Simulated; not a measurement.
# Molecular dynamics of HgS

The computed numbers are results of PBEsol, scalar-relativistic (no spin polarisation) in a plane-wave PAW code at 420 eV, Γ-centred 4×4×2 mesh, 0.05 eV Gaussian smearing. The datasets are the program's generated set soft_2.

The chain of runs began from a cell as deposited in COD, expanded in volume.

A 1×2×1 supercell of the relaxed crystal (12 atoms) starts from its ideal positions with Maxwell–Boltzmann velocities for 150 K; NVT with a Langevin thermostat, time step 3.0 fs.

```yaml
crystal:
  lattice:
    - [4.1383001986, 0.0, 0.0]
    - [-4.1383001986, 7.1677462009, 0.0]
    - [0.0, 0.0, 9.4093740721]
  atoms:
    - { symbol: Hg, position: [0.7100913216, 0.5, 0.6666666667] }
    - { symbol: Hg, position: [0.0, 0.3550456608, 0.3333333333] }
    - { symbol: Hg, position: [0.2899086784, 0.1449543392, 0.0] }
    - { symbol: S, position: [0.499819358, 0.5, 0.1666666667] }
    - { symbol: S, position: [1.0, 0.249909679, 0.8333333333] }
    - { symbol: S, position: [0.500180642, 0.250090321, 0.5] }
    - { symbol: Hg, position: [0.7100913216, 1.0, 0.6666666667] }
    - { symbol: Hg, position: [0.0, 0.8550456608, 0.3333333333] }
    - { symbol: Hg, position: [0.2899086784, 0.6449543392, 0.0] }
    - { symbol: S, position: [0.499819358, 1.0, 0.1666666667] }
    - { symbol: S, position: [1.0, 0.749909679, 0.8333333333] }
    - { symbol: S, position: [0.500180642, 0.750090321, 0.5] }
basis:
  ecutwfc: 420
  ecutrho_ratio: 4
kpoints:
  mp_grid: { grid: [4, 4, 2] }
hamiltonian:
  xc: pbesol
scf:
  occupations: { method: gaussian, width: 0.05 }
output:
  forces: true
  stress: true
  eigenvalues: true
md:
  timestep: 3.0
  n_steps: 20
  ensemble: nvt_langevin
  temperature: 150
  initial_velocities: maxwell_boltzmann
  seed: 89547
```

Launched as:
```sh
dft run input.yaml --threads 8 --pin off --max-ram 12288MiB --backend cpu --events-out ev --progress --plain --runs-dir out
```

How do temperature, potential energy and pressure develop over the first steps?

Kinetic energy flows into the lattice: the temperature goes from 138 K to a minimum of 60 K at 27 fs and stands at 107 K after 60 fs, with the potential energy 10 meV/atom over the start. Starting from the bottom of their wells, the modes swing together and trade kinetic for potential energy, and the thermostat adds or takes energy besides: kinetic plus potential energy has changed by 6 meV/atom at the last step. On so few atoms its random kicks make the temperature jump from step to step. The run is far too short for thermal averages. The temperature counts 3N degrees of freedom, and the pressure holds the kinetic part.

```csv
t (fs),T (K),E_pot − E_pot(0) (meV/atom),P (GPa),rms shift (Å)
0.0,138,0.0,0.13,0.000
3.0,119,0.1,0.16,0.007
6.0,117,0.5,0.20,0.013
9.0,112,1.2,0.23,0.019
12.0,96,2.1,0.24,0.025
15.0,75,3.1,0.24,0.031
18.0,72,4.2,0.23,0.035
21.0,69,5.1,0.23,0.040
24.0,64,5.7,0.23,0.043
27.0,60,6.1,0.21,0.046
30.0,74,6.3,0.21,0.049
33.0,78,6.5,0.20,0.052
36.0,68,6.8,0.20,0.055
39.0,77,6.8,0.22,0.057
42.0,91,6.8,0.24,0.060
45.0,99,6.9,0.24,0.063
48.0,95,7.1,0.24,0.065
51.0,97,7.4,0.24,0.068
54.0,96,8.0,0.26,0.071
57.0,105,8.7,0.31,0.075
60.0,107,9.5,0.35,0.078
```

Positions (Å) and forces (eV/Å) at t = 57.0 fs:

```xyz
12
Lattice="4.138 0.000 0.000 -4.138 7.168 0.000 0.000 0.000 9.409" Properties=species:S:1:pos:R:3:forces:R:3 pbc="T T T"
Hg    0.866    3.587    6.255    0.059   -0.540   -0.334
Hg   -1.461    2.603    3.116   -0.246   -0.365    0.398
Hg    0.627    1.018    0.015    0.275   -0.261    0.246
S     0.076    3.600    1.641   -0.073    0.086   -0.381
S     3.118    1.698    7.928   -0.324    0.533   -0.333
S     1.092    1.702    4.698    0.095    0.543    0.190
Hg   -1.223    7.190    6.261    0.064   -0.440   -0.215
Hg   -3.528    6.137    3.147    0.106    0.053   -0.089
Hg   -1.425    4.599    0.043    0.103    0.007   -0.089
S    -2.057    7.144    1.576    0.111   -0.014    0.070
S     1.088    5.319    7.847    0.014    0.159    0.227
S    -0.955    5.321    4.718   -0.184    0.239    0.310
```

For elements this heavy, spin–orbit coupling would shift levels and gaps; it isn't included here.

Run time: the run behind this (12 atoms in its input) took 3.1 min of wall time on 8 threads (processor not recorded). The program was a development build.
